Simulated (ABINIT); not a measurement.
Crystal: HgS.

```
Hg S
1.0
     0.00000    2.92585    2.92585
     2.92585    0.00000    2.92585
     2.92585    2.92585    0.00000
Hg S
1 1
Direct
  0.00000 0.00000 0.00000
  0.75000 0.75000 0.75000
```

Measurements of this composition are mostly on another form, of space group No. 152.

Base run:

| Item | Value |
| --- | --- |
| Program | ABINIT 10.8.3 (patched build) |
| Functional | r2SCAN |
| Potentials or basis | JTH PAW PBE v2.0 |
| Cutoff | 653 eV |
| k mesh | 8 × 8 × 8 |
| Occupations | fermi-dirac, width 0.05 eV |
| Spin | no spin polarisation |

Its results: band gap on the k mesh none (metal or under the smearing width); pressure 2.8 GPa.

**Question.** After a change of settings the same cell gave: band gap on the k mesh none (metal or under the smearing width); pressure 1.3 GPa. Which change was it?
A. functional from r2SCAN to PW91
B. functional from r2SCAN to PBE
C. functional from r2SCAN to WC
D. functional from r2SCAN to LDA

**Answer.** C.

Caveats: the PAW data sets were made with another functional, which shifts forces and pressure a little; spin-orbit coupling is left out, which moves the levels of the heavy elements.

Cost: 11 timed runs behind this (inputs of 2 atoms) took 2.9 to 11 min of wall time each (median 3.1 min), on one thread of Intel Xeon Platinum 8375C (Ice Lake). Among them: PBE band structure, 2.9 min; r2SCAN band structure, 11 min. Launch command: `abinit run.abi > log 2>&1`. The times give a sense of scale, and aren't a controlled comparison. The hosts were shared with other jobs.
